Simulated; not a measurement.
Property card for ZrAl$_{3}$

Method: DFT PBE, scalar-relativistic, plane waves, PAW.

Plane waves to 420 eV, a k mesh through Γ of 10×10×10 on the computed 4-atom cell and Gaussian smearing (0.10 eV); no spin polarisation.

The structure is relaxed at this level of theory with its symmetry kept. This form isn't the usual stable structure of the compound.

```
Zr Al
1.0
     4.10462    0.00000    0.00000
     0.00000    4.10462    0.00000
     0.00000    0.00000    4.10462
Zr Al
1 3
Direct
  0.00000 0.00000 0.00000
  0.00000 0.50000 0.50000
  0.50000 0.00000 0.50000
  0.50000 0.50000 0.00000
```

```json
{
  "Space group": "Pm-3m (No. 221)",
  "Volume per atom": "17.29 Å³",
  "Formation energy from the elements' standard states (uncorrected)": "-0.461 eV/atom",
  "Kohn–Sham band gap": "none (metal)",
  "Density of states at the Fermi level": "1.89 states/eV per cell",
  "Löwdin character within 0.5 eV of the Fermi level": "Zr 4d 46 %, Al 3p 35 %, Al 3s 11 %, unprojected 5 %",
  "Bulk modulus": "103 GPa",
  "Its pressure derivative": "4.1",
  "Bader charges (e)": "Zr (1 in the cell) 0.69, Al (3 in the cell) -0.23"
}
```

Cost: 11 of the runs behind this took 1.4 to 21 s of wall time each (median 1.9 s), on one thread of AMD EPYC 9R45 (Zen 5), where recorded. Of these: PBE single point (8 runs), 1.4 to 21 s each; PBE cell relaxation, 6.1 s. The times give a sense of scale, and aren't a controlled comparison. Some hosts were shared, so the times are rough. The program was a development build.
